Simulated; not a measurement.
How much does the functional matter for the cell of Te₄Pt₃?

The starting cell is an entry of the Crystallography Open Database (1990):

```xyz
7
Lattice="1.9940 1.1512 11.7967 -1.9940 1.1512 11.7967 0.0000 -2.3025 11.7967" Properties=species:S:1:pos:R:3 pbc="T T T"
Te    0.0000    0.0000   15.6778
Te    0.0000    0.0000   19.7122
Te    0.0000    0.0000   10.4401
Te    0.0000    0.0000   24.9500
Pt    0.0000    0.0000    0.0000
Pt    0.0000    0.0000    5.1669
Pt    0.0000    0.0000   30.2231
```

Atoms and cell were relaxed at zero pressure with plane-wave PAW DFT (one set of PAW datasets, made under PBE, for all functionals; 420 eV, r2SCAN 500 eV; 7×7×7 Γ-centred mesh, fermi-dirac occupations of width 0.100 eV; no spin polarisation, no spin-orbit coupling, no dispersion correction), keeping the symmetry (R-3m, No. 166).

**Question.** How do the functionals compare with each other and with the entry?

**Answer.** The relaxed conventional cells:

```tsv
functional	a (Å)	c (Å)	volume (Å³/atom)	formation energy (eV/atom)
LDA	3.971	34.835	22.66	-0.390
PBEsol	3.998	35.118	23.15	-0.382
PBE	4.047	36.516	24.67	-0.368
r2SCAN	4.011	36.779	24.40	-0.414
the entry	3.988	35.390	23.21	–
```

LDA gives the smallest volume and PBE the largest, 8.9 % more, the usual order, since LDA overbinds and PBE's gradient terms loosen the lattice. Against the entry's volume: LDA -2.4 %, PBEsol -0.3 %, PBE +6.3 %, r2SCAN +5.1 %; PBEsol comes nearest. The axis c stretches most from LDA to PBE (4.8 %), the mark of a weakly bound direction, where the missing dispersion matters. The formation energies span 0.05 eV an atom, lowest under r2SCAN.

Caveats: each relaxation keeps the start's symmetry, so a distorted cell may lie lower; computed cells are at 0 K with fixed nuclei, while the entry holds thermal expansion, often some tenths of a per cent in volume and more in soft crystals; no spin-orbit coupling, which moves formation energies of heavy elements; without dispersion the spacing of weakly bound layers is ill defined; formation energies are at zero smearing against the elements' usual phases under the same functional, gases as free molecules, uncorrected.

Time and hardware: 5 timed runs behind this (inputs of 7 atoms) needed 64 s to 2.2 min of wall time each (median 69 s), on 2 threads of Intel Xeon Platinum 8488C (Sapphire Rapids). Launch command: `dft run input.yaml --threads 2 --pin off --max-ram 5632MiB --backend cpu --events-out ev --progress --plain --runs-dir out`. The hosts were shared, and the program was a development build.
